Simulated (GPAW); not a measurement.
Runs of GPAW 26.7.0 on TaS2. It takes space group P6_3/mmc (No. 194, hexagonal). Conventional cell: a = 3.339 Å, b = 3.339 Å, c = 12.551 Å, α = 90.00°, β = 90.00°, γ = 120.00°. Ta (site symmetry -6m2) is surrounded by 6 S at 2.47 Å. S (site symmetry 3m) is surrounded by 3 Ta at 2.47 Å. The cell is a database's computed one.

```tsv
task	level	potentials or basis	spin	U	cell	k mesh	cutoff (eV)	maxiter	band path	band points	spin axis theta (degrees)	spin axis phi (degrees)	other keys	mesh quality	gap on the mesh (eV)	pressure (GPa)	relaxed volume (Å³/atom)	largest force (eV/Å)
band structure	PBE	GPAW PAW data sets (gpaw-data 1.2.1), pw	SOC, no magnetisation	-	as given	6 × 6 × 2	600	150	GMKGALHA,LM,KH	60	54.7	45	-	coarse	-	1.7	-	0.30
relaxation of cell and atoms	LDA	the program's PAW data sets (release 1.2.1) made for this functional, pw	off	-	relaxed	6 × 6 × 2	600	150	-	-	-	-	-	coarse	none	0.0	(b)	0.02
relaxation of cell and atoms	BLYP+D4	PAW data sets generated in the run's folder for this functional, pw	off	-	relaxed	6 × 6 × 2	600	150	-	-	-	-	-	coarse	none	0.0	(a)	-
single point	LDA+U	the program's PAW data sets (release 1.2.1) made for this functional, other valence, pw	off	Ta d U = 5 eV	volume scaled by 1.08	7 × 7 × 2	450	80	-	-	-	-	-	not flagged	none	-7.8	-	0.68
single point	PBE	GPAW PAW data sets (gpaw-data 1.2.1), pw	off	-	as given	9 × 9 × 3	600	150	-	-	-	-	-	not flagged	none	1.7	-	0.24
single point	PBE	GPAW PAW data sets (gpaw-data 1.2.1), pw	off	-	as given	14 × 14 × 4	600	100	-	-	-	-	several, not listed	not flagged	none	1.7	-	0.25
optical spectrum	LDA+U	the program's PAW data sets (release 1.2.1) made for this functional, other valence, pw	off	Ta d U = 5 eV	volume scaled by 1.08	7 × 7 × 2	450	100	-	-	-	-	several, not listed	not flagged	none	-	-	-
```

Alike in all rows: smearing fermi-dirac 0.05 eV.

**Question.** Estimate the missing entries.

**Answer.** (a) 19.19; (b) 17.73.

Caveats: some runs use coarse meshes; this functional lacks dispersion, which binds the layers, so the pressure and a relaxed spacing across them are unreliable (some runs); the real-space grid changes only in steps as the cell moves (some runs); U without spin polarisation on a metal has little footing (some runs); spin-orbit coupling was added after a scalar SCF, so levels and gaps hold it while energy, forces, pressure and moments don't (some runs); this program's spin-orbit splittings come out too wide for heavy elements (some runs); the cutoff is short for stress and forces, so pressures can be off by a GPa or more (some runs); the intraband term hangs on this k mesh (some runs).

A k mesh can miss the band edges, and rows without SOC leave out spin-orbit coupling on Ta.

A gap of «none» marks a metal or a gap under the smearing width.

The runs don't all hold the same shells in valence.

Run times: 7 timed runs behind this (inputs of 6 atoms) took 58 s to 25 min of wall time each (median 4.8 min), on one thread of Arm Neoverse V1. Of these: LDA+U single point, 58 s; PBE single point (2 runs), 1.8 to 4.8 min each; PBE band structure, 3.5 min; LDA cell relaxation, 10 min; BLYP+D4 cell relaxation, 12 min. The times give a sense of scale, and aren't a controlled comparison. The hosts were shared with other jobs, which can slow a run.
